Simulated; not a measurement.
## HfH₂, one cell by several methods

```
Hf H
1.0
    -1.75860    1.73679    2.18050
     1.73679   -1.75860    2.18050
     1.74121    1.74121   -2.19789
Hf H
1 2
Direct
  0.00000 0.00000 0.00000
  0.75000 0.25000 0.50000
  0.25000 0.75000 0.50000
```

Atom numbers follow the list: Hf1, H2, H3.

The geometry is COD entry 2310961, unchecked; take it as a test cell. The listed cell was then made from it by scaling, straining or moving an atom.

No spin–orbit coupling, which matters for the heavy atoms here.

All numbers are computed: DFT, LDA, PAW with the program's default frozen-core files, scalar-relativistic; DFT, LDA, all-electron PAW with datasets made for the crystal, scalar-relativistic; DFT, LDA, all-electron LAPW, scalar-relativistic.

For PAW: a Γ-centred 12×12×12 k mesh, Fermi–Dirac smearing of 0.03 eV, cutoff 420 eV, no spin polarisation; the PAW files were made with PBE, and the program remakes their frozen cores for this functional. The crystal-made all-electron datasets (AE datasets) take a cutoff of 420 eV at this cell. LAPW targets a basis error of 0.5 meV/atom. The runs share mesh, smearing and spin set-up. Plane-wave (PAW) pressures include the program's estimate of the Pulay term.

Stress and pressure are positive in compression.

The change that made this cell: equal xy, yz and zx engineering shear strains of -1 %.

No spin–orbit coupling: at heavy atoms the gradients can be off by tens of per cent for that reason.

In a metal, gradients converge slowly with the k mesh: the values move by tens of per cent from one mesh to another, at times in sign, so only the comparison on one mesh counts.

```json
{"quantity": "pressure (GPa)", "PAW": "-8.35", "AE datasets": "-8.33", "LAPW": "-8.33"}
{"quantity": "stress xx (GPa)", "PAW": "-8.03", "AE datasets": "-8.01", "LAPW": "-8.01"}
{"quantity": "stress zz (GPa)", "PAW": "-8.99", "AE datasets": "-8.97", "LAPW": "-8.97"}
{"quantity": "stress yz (GPa)", "PAW": "0.55", "AE datasets": "0.55", "LAPW": "0.55"}
{"quantity": "stress xz (GPa)", "PAW": "0.55", "AE datasets": "0.55", "LAPW": "0.55"}
{"quantity": "stress xy (GPa)", "PAW": "0.12", "AE datasets": "0.12", "LAPW": "0.12"}
{"quantity": "force on H2, x (eV/Å)", "PAW": "-0.041", "AE datasets": "-0.041", "LAPW": "-0.041"}
{"quantity": "largest principal field gradient Vzz at Hf1 (10²¹ V/m²)", "PAW": "?", "AE datasets": "?", "LAPW": "–"}
```

Question: What belongs in the row "largest principal field gradient Vzz at Hf1 (10²¹ V/m²)", column "AE datasets"?

Answer: -4.23.

Question: What belongs in the row "largest principal field gradient Vzz at Hf1 (10²¹ V/m²)", column "PAW"?

Answer: -4.04.

Cost: 3 timed runs behind this (inputs of 3 atoms) took 13 s to 1.9 min of wall time each, on one thread of Arm Neoverse V2. Launch command: `dft run input.yaml --threads 1 --pin off --max-ram 4096MiB --backend cpu --events-out ev --progress --plain --runs-dir out`. The hosts were shared with other jobs. The program was a development build.
